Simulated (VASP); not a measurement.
# LiBr (Fm-3m) in VASP: phonons with PBE

Aim: the phonons of LiBr with PBE.

All numbers are computed with VASP 6.6.1; they aren't measurements. Logs are shortened: lines on timing, memory, paths and dates and some standing lists are left out, and cuts for length are marked.

### Step 1. The structure

It takes space group Fm-3m (No. 225, cubic). Conventional cell: a = 5.501 Å, b = 5.501 Å, c = 5.501 Å, α = 90.00°, β = 90.00°, γ = 90.00°. Li (site symmetry m-3m) is surrounded by 6 Br at 2.75 Å. Around Br (site symmetry m-3m) lie 6 Li at 2.75 Å.

### Step 2. Phonons, PBE

INCAR

```
PREC     = Accurate       # precision mode
ENCUT    = 520            # plane-wave cutoff, eV
EDIFF    = 1E-8           # SCF threshold, eV
ISMEAR   = 0              # smearing method
SIGMA    = 0.01           # smearing width, eV
LREAL    = F              # projectors in reciprocal space
LASPH    = T              # aspherical terms in the spheres
NELM     = 80             # most SCF steps
ALGO     = Normal         # electronic algorithm
ISIF     = 2              # what is computed and relaxed
LWAVE    = F              # write WAVECAR
LCHARG   = F              # write CHGCAR
GGA      = PE             # functional
NBANDS   = 12             # bands
IBRION   = 8              # ionic algorithm
NSW      = 1              # ionic steps
LEPSILON = T              # dielectric tensor by DFPT
```

KPOINTS

```
regular mesh
0
Gamma
  6 6 6
```

POSCAR

```
LiBr
1.0
    0.0000000000      2.7506500000      2.7506500000
    2.7506500000      0.0000000000      2.7506500000
    2.7506500000      2.7506500000      0.0000000000
Li Br
1 1
Direct
    0.0000000000      0.0000000000      0.0000000000
    0.5000000000      0.5000000000      0.5000000000
```

Potentials or basis: VASP PAW PBE potentials, release 64 (Li_sv, Br).

Started as:

```
> cat potpaw_PBE.64/Li_sv/POTCAR potpaw_PBE.64/Br/POTCAR > POTCAR
> mpirun -np 1 vasp_std > vasp.out
```

OUTCAR:

```text
PREC = Accurate
   ENCUT = 520
   EDIFF = 1E-8
   ISMEAR = 0
   LREAL = F
   LASPH = T
   NELM = 80
   ISIF = 2
   GGA = PE
   IBRION = 8
   NSW = 1
   LEPSILON = T

 ion  position               nearest neighbor table
   1  0.000  0.000  0.000-
   2  0.500  0.500  0.500-

  LATTYP: Found a face centered cubic cell.
 ALAT       =     5.5013000000

  Lattice vectors:

 A1 = (   0.0000000000,   2.7506500000,   2.7506500000)
 A2 = (   2.7506500000,   0.0000000000,   2.7506500000)
 A3 = (   2.7506500000,   2.7506500000,   0.0000000000)

Analysis of symmetry for initial positions (statically):
=====================================================================
 Subroutine PRICEL returns:
 Original cell was already a primitive cell.

 Routine SETGRP: Setting up the symmetry group for a
 face centered cubic supercell.

 Subroutine GETGRP returns: Found 48 space group operations
 (whereof 48 operations were pure point group operations)
 out of a pool of 48 trial point group operations.

The static configuration has the point symmetry O_h .

Analysis of symmetry for dynamics (positions and initial velocities):
=====================================================================
 Subroutine PRICEL returns:
 Original cell was already a primitive cell.

 Routine SETGRP: Setting up the symmetry group for a
 face centered cubic supercell.

 Subroutine GETGRP returns: Found 48 space group operations
 (whereof 48 operations were pure point group operations)
 out of a pool of 48 trial point group operations.

The dynamic configuration has the point symmetry O_h .

 Subroutine INISYM returns: Found 48 space group operations
 (whereof 48 operations are pure point group operations),
 and found     1 'primitive' translations

----------------------------------------------------------------------------------------

                                     Primitive cell

  volume of cell :      41.6233

  direct lattice vectors                    reciprocal lattice vectors
     0.000000000  2.750650000  2.750650000    -0.181775217  0.181775217  0.181775217
     2.750650000  0.000000000  2.750650000     0.181775217 -0.181775217  0.181775217
     2.750650000  2.750650000  0.000000000     0.181775217  0.181775217 -0.181775217

  length of vectors
     3.890006535  3.890006535  3.890006535     0.314843911  0.314843911  0.314843911

  position of ions in fractional coordinates (direct lattice)
     0.000000000  0.000000000  0.000000000
     0.500000000  0.500000000  0.500000000

  ion indices of the primitive-cell ions
   primitive index   ion index
                 1           1
                 2           2

----------------------------------------------------------------------------------------

 KPOINTS: regular mesh

Automatic generation of k-mesh.
 Grid dimensions read from file:
 generate k-points for:    6    6    6

 Generating k-lattice:

  Cartesian coordinates                     Fractional coordinates (reciprocal lattice)
    -0.030295869  0.030295869  0.030295869     0.166666667  0.000000000  0.000000000
     0.030295869 -0.030295869  0.030295869     0.000000000  0.166666667  0.000000000
     0.030295869  0.030295869 -0.030295869     0.000000000  0.000000000  0.166666667

  Length of vectors
[... 377 lines left out ...]
  free energy    TOTEN  =        -0.32157381 eV

  energy without entropy =       -0.32157381

------------------------ aborting loop because EDIFF is reached ----------------------------------------

--------------------------------------- Ionic step        2  -------------------------------------------

------------------------ aborting loop because EDIFF is reached ----------------------------------------

--------------------------------------- Ionic step        3  -------------------------------------------

------------------------ aborting loop because EDIFF is reached ----------------------------------------

 PIEZOELECTRIC TENSOR FIELD DIRECTION 3  (e Angst)
 -----------------------------------------------------------------------------
    -0.00029  0.00000  0.00000           (  0.00000  0.00000  0.00000)
     0.00000 -0.00029 -0.00000           (  0.00000  0.00000  0.00000)
     0.00000  0.00000 -0.00031           (  0.00000  0.00000  0.00000)

 PIEZOELECTRIC TENSOR FIELD DIRECTION 3  (C/m^2)
 -----------------------------------------------------------------------------
    -0.00011  0.00000  0.00000
     0.00000 -0.00011 -0.00000
     0.00000  0.00000 -0.00012

--------------------------------------- Ionic step        4  -------------------------------------------

------------------------ aborting loop because EDIFF is reached ----------------------------------------

[... ionic steps 5 to 6 ...]

--------------------------------------- Ionic step        7  -------------------------------------------

 Free energy of the ion-electron system (eV)
  ---------------------------------------------------
  ---------------------------------------------------
  free energy    TOTEN  =        -0.13806016 eV

  energy without entropy =       -0.13806016

------------------------ aborting loop because EDIFF is reached ----------------------------------------

 INTERNAL STRAIN TENSOR  FOR ION    2  DIRECTION 1   (eV/Angst):
 -----------------------------------------------------------------------------
     0.00235  0.00000 -0.00000
    -0.00000  0.00853 -0.00000
     0.00000 -0.00000  0.00853

 MACROSCOPIC STATIC DIELECTRIC TENSOR (including local field effects in DFT)
 ------------------------------------------------------
           3.443358    -0.000000     0.000000
          -0.000000     3.443358     0.000000
          -0.000000     0.000000     3.443358
 ------------------------------------------------------

 PIEZOELECTRIC TENSOR (including local field effects)  for field in x, y, z        (e  Angst)
          XX          YY          ZZ          XY          YZ          ZX
  --------------------------------------------------------------------------------
  x     0.00000     0.00000     0.00000     0.00000     0.00000     0.00000
  y     0.00000     0.00000     0.00000     0.00000     0.00000     0.00000
  z     0.00000     0.00000     0.00000     0.00000     0.00000     0.00000

 PIEZOELECTRIC TENSOR (including local field effects)  for field in x, y, z        (C/m^2)
          XX          YY          ZZ          XY          YZ          ZX
  --------------------------------------------------------------------------------
  x     0.00000     0.00000     0.00000     0.00000     0.00000     0.00000
  y     0.00000     0.00000     0.00000     0.00000     0.00000     0.00000
  z     0.00000     0.00000     0.00000     0.00000     0.00000     0.00000

 BORN EFFECTIVE CHARGES (including local field effects) (in |e|, cummulative output)
 ---------------------------------------------------------------------------------
 ion    1
    1     1.24495     0.00000     0.00000
    2     0.00000     1.24495     0.00000
    3     0.00000     0.00000     1.24495
 ion    2
    1    -1.24495     0.00000     0.00000
    2     0.00000    -1.24495     0.00000
    3     0.00000     0.00000    -1.24495

 INTERNAL STRAIN TENSOR FOR ION    2 for displacements in x,y,z  (eV/Angst):
          X           Y           Z          XY          YZ          ZX
  --------------------------------------------------------------------------------
  x     0.00000     0.00000     0.00000     0.00000     0.00000     0.00000
  y     0.00000     0.00000     0.00000     0.00000     0.00000     0.00000
  z     0.00000     0.00000     0.00000     0.00000     0.00000     0.00000

 SECOND DERIVATIVES (NOT SYMMETRIZED)
 ------------------------------------
               1X          1Y          1Z          2X          2Y          2Z
  1X    -0.493463    0.000000    0.000000    0.493463    0.000000    0.000000
  1Y     0.000000   -0.493463    0.000000    0.000000    0.493463    0.000000
  1Z     0.000000    0.000000   -0.493463    0.000000    0.000000    0.493463
  2X     0.490203    0.000000    0.000000   -0.490203    0.000000    0.000000
  2Y     0.000000    0.490203    0.000000    0.000000   -0.490203    0.000000
  2Z     0.000000    0.000000    0.490203    0.000000    0.000000   -0.490203

 Eigenvectors and eigenvalues of the dynamical matrix
 ----------------------------------------------------

   1 f  =    4.324779 THz    27.173390 2PiTHz  144.259109 cm-1    17.885842 meV
             X         Y         Z           dx          dy          dz
      0.000000  0.000000  0.000000     0.000000    0.959080    0.000000
      2.750650  2.750650  2.750650     0.000000   -0.283134    0.000000
[... 21 lines left out ...]
   6 f/i=    0.003892 THz     0.024454 2PiTHz    0.129822 cm-1     0.016096 meV
             X         Y         Z           dx          dy          dz
      0.000000  0.000000  0.000000     0.000000    0.000000   -0.283134
      2.750650  2.750650  2.750650     0.000000    0.000000   -0.959080

--------------------------------------------------------------------------------------------------------

 MACROSCOPIC STATIC DIELECTRIC TENSOR IONIC CONTRIBUTION
 ------------------------------------------------------
          13.699864    -0.000000     0.000000
          -0.000000    13.699864     0.000000
           0.000000     0.000000    13.699864
 ------------------------------------------------------

 ELASTIC MODULI CONTR FROM IONIC RELAXATION (kBar)
 Direction    XX          YY          ZZ          XY          YZ          ZX
 --------------------------------------------------------------------------------
 XX           0.0000      0.0000      0.0000      0.0000      0.0000      0.0000
 YY           0.0000      0.0000      0.0000      0.0000      0.0000      0.0000
 ZZ           0.0000      0.0000      0.0000      0.0000      0.0000      0.0000
 XY           0.0000      0.0000      0.0000      0.0000      0.0000      0.0000
 YZ           0.0000      0.0000      0.0000      0.0000      0.0000      0.0000
 ZX           0.0000      0.0000      0.0000      0.0000      0.0000      0.0000
 --------------------------------------------------------------------------------

 PIEZOELECTRIC TENSOR IONIC CONTR  for field in x, y, z        (C/m^2)
          XX          YY          ZZ          XY          YZ          ZX
  --------------------------------------------------------------------------------
  x     0.00000     0.00000     0.00000     0.00000     0.00000     0.00000
  y     0.00000     0.00000     0.00000     0.00000     0.00000     0.00000
  z     0.00000     0.00000     0.00000     0.00000     0.00000     0.00000
```

It took 3.1 min on 1 thread of Intel Xeon 6975P-C (Granite Rapids), shared host; peak memory 0.21 GiB.

Results:

| Property | Result |
| --- | --- |
| Electronic dielectric tensor (diagonal) | 3.44 |
| Born charges (mean of the diagonal) | Li +1.24; Br -1.24 e |
| Highest phonon frequency at Γ, LO-TO splitting left out | 144 cm⁻¹ |

Phonon frequencies in cm⁻¹ (negative: imaginary):
```tsv
q point	frequencies
(0.000, 0.000, 0.000)	0 0 0 144 144 144
```

Electronic dielectric tensor:
```
3.44 0.00 0.00
0.00 3.44 0.00
0.00 0.00 3.44
```

Born effective charge tensors (e):
atom 1, Li
```
1.24 0.00 0.00
0.00 1.24 0.00
0.00 0.00 1.24
```
atom 2, Br
```
-1.24  0.00  0.00
 0.00 -1.24  0.00
 0.00  0.00 -1.24
```
